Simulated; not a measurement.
Runs of the program on AgAu. Symmetry: P-6m2, No. 187, hexagonal system. The conventional cell has a = 2.935 Å, b = 2.935 Å, c = 4.697 Å, α = 90.00°, β = 90.00°, γ = 120.00°. Around Au (site symmetry -6m2) lie 6 Ag at 2.90 Å and 6 Au at 2.94 Å. Around Ag (site symmetry -6m2) lie 6 Au at 2.90 Å and 6 Ag at 2.94 Å. The cell comes from a database or a generator and needn't be the stable form of this composition.

```csv
task,spin,cell,target pressure (GPa),points for each segment of the path,gap on the mesh (eV),pressure (GPa)
relaxation of cell and atoms,off,relaxed to 20 GPa,20,-,none,20.0
relaxation of cell and atoms,off,relaxed,0,-,none,0.0
relaxation of cell and atoms,off,relaxed to 30 GPa,30,-,none,30.0
band structure,"SOC, no magnetisation",as given,-,14,none,-1.4
relaxation of cell and atoms,off,relaxed to 10 GPa,10,-,none,10.0
relaxation of cell and atoms,off,relaxed to 5 GPa,5,-,none,5.0
band structure,off,as given,-,14,none,(a)
relaxation of cell and atoms,off,relaxed to 2 GPa,2,-,none,2.0
```

Alike in all rows: level r2SCAN; potentials or basis built-in PAW; k mesh 10 × 10 × 6; cutoff (eV) 500; smearing fermi-dirac 0.05 eV.

**Question.** Fill in the values left out.

**Answer.** (a) -0.3.

Caveats: the PAW data sets come from PBE, with cores solved anew for the run's functional, which leaves a small shift of forces and pressure; the plane-wave basis is chosen anew once the cell has moved, so the energies of steps on either side of that aren't comparable (some runs); spin-orbit coupling is left out, which moves the levels of the heavy elements (some runs).

A k mesh can miss the band edges, and rows without SOC leave out spin-orbit coupling on Ag, Au.

A gap of «none» marks a metal or a gap under the smearing width.

Wall times with 2 atoms in the input: r2SCAN band structure, 12 s; r2SCAN cell relaxation (6 runs), 26 to 38 s each; r2SCAN band structure with spin-orbit coupling, 47 s. They ran on 2 threads of Arm Neoverse V1. Launch command: `dft run input.yaml --threads 2 --pin off --max-ram 5632MiB --backend cpu --events-out ev --progress --plain --runs-dir out`. The times give a sense of scale, and aren't a controlled comparison. The hosts were shared, and the program was a development build.
